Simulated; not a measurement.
EuMg2Bi2:

```
Bi Eu Mg
1.0
     4.77160    0.00000    0.00000
    -2.38580    4.13233    0.00000
     0.00000    0.00000    7.83650
Bi Eu Mg
2 1 2
Direct
  0.33333 0.66667 0.75008
  0.66667 0.33333 0.24992
  0.00000 0.00000 0.00000
  0.33333 0.66667 0.37240
  0.66667 0.33333 0.62760
```

| Item | Value |
| --- | --- |
| Program | unnamed code |
| Task | relaxation of cell and atoms |
| Functional | PBE |
| Potentials or basis | built-in PAW |
| Cutoff | 420 eV (not typed: the program's choice for these potentials) |
| k mesh | 7 × 7 × 4 |
| Occupations | fermi-dirac, width 0.05 eV |
| Spin | collinear spin, ferromagnetic start |
| Starting moments | [0.0, 0.0, 7.0, 0.0, 0.0] μB |

At the start: volume 30.90 Å³/atom.

How do energy, volume and symmetry change on relaxing?

It ends after 5 steps and the volume is 31.77 Å³/atom (+2.8 %); space group P-3m1 (No. 164, to 0.05 Å); moment 6.99 μB per cell.

The path:
| step | energy change (eV) | largest force (eV/Å) | volume (Å³) |
| --- | --- | --- | --- |
| 1 | 0.0000 | 0.1746 | 154.52 |
| 2 | -0.0186 | 0.1000 | 159.36 |
| 3 | -0.0207 | 0.0116 | 159.12 |
| 4 | -0.0208 | 0.0021 | 158.84 |
| 5 | -0.0217 | 0.0022 | 158.84 |

Final structure:
```xyz
5
Lattice="4.8373 0.0000 0.0000 -2.4186 4.1892 0.0000 0.0000 0.0000 7.8386" Properties=species:S:1:pos:R:3 pbc="T T T"
Bi    0.0000    2.7928    5.9072
Bi    2.4186    1.3964    1.9314
Eu    0.0000    0.0000    0.0000
Mg    0.0000    2.7928    2.9089
Mg    2.4186    1.3964    4.9296
```

Caveat: the plane-wave basis is chosen anew once the cell has moved, so the energies of steps on either side of that aren't comparable; without U or exact exchange the f levels are misplaced, which can close gaps and shift moments and volumes.

The PBE cell relaxation behind this (5 atoms in its input) took 50 s of wall time on 2 threads of Intel Xeon Platinum 8488C (Sapphire Rapids), with a peak memory of 0.71 GiB. Command: `dft run input.yaml --threads 2 --pin off --max-ram 5632MiB --backend cpu --events-out ev --progress --plain --runs-dir out`. The host was shared, so the time is rough. The program was a development build.
